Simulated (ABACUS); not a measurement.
A run of ABACUS 3.10.1 is set up as follows.

Contents of INPUT:

```
INPUT_PARAMETERS
suffix              PtS
calculation         scf
basis_type          pw
pseudo_dir          ./
symmetry            1
dft_functional      pbe
ecutwfc             84
pseudo_rcut         10
nspin               1
nbands              29
ks_solver           dav
smearing_method     fd
smearing_sigma      0.00367493
scf_thr             1e-08
scf_nmax            100
mixing_type         broyden
mixing_beta         0.7
cal_force           1
cal_stress          1
kpar                4
```

File STRU:

```
ATOMIC_SPECIES
Pt 195.0840 Pt.upf
S 32.0600 S.upf

LATTICE_CONSTANT
1.8897261246

LATTICE_VECTORS
3.4944617300 0.0000000000 0.0000000000
0.0000000000 3.4944617300 0.0000000000
0.0000000000 0.0000000000 6.1162938900

ATOMIC_POSITIONS
Direct

Pt
0.0
2
0.0321400000 0.5149370000 0.0034860000 1 1 1
0.4943370000 0.0081800000 0.5005780000 1 1 1

S
0.0
2
0.0011620000 -0.0162680000 0.2525550000 1 1 1
-0.0188840000 -0.0044220000 0.7521500000 1 1 1
```

File KPT:

```
K_POINTS
0
Gamma
8 8 5 0 0 0
```

Potentials or basis: PseudoDojo NC SR 0.4.1 PBE standard, plane waves.

Launch:

```console
$ OMP_NUM_THREADS=1 mpirun -np 4 abacus > log
```

**Question.** What does it give for the band gap on the k mesh?

**Answer.** 0.44 eV, direct.

**Question.** What does it give for the largest force?

**Answer.** 2.114 eV/Å.

**Question.** Estimate the pressure.

**Answer.** 2.9 GPa.

Stress tensor (GPa, compression positive):
```
 2.47 -0.46  2.29
-0.46  3.04  1.48
 2.29  1.48  3.19
```

Caveat: spin-orbit coupling is left out, which moves the levels of the heavy elements; an odd mesh through Γ misses points on the zone boundary, where band edges often lie.

Timing: the PBE single point behind this (4 atoms in its input) took 81 s of wall time on 4 MPI ranks of AMD EPYC 9R45 (Zen 5). The host was shared with other jobs.
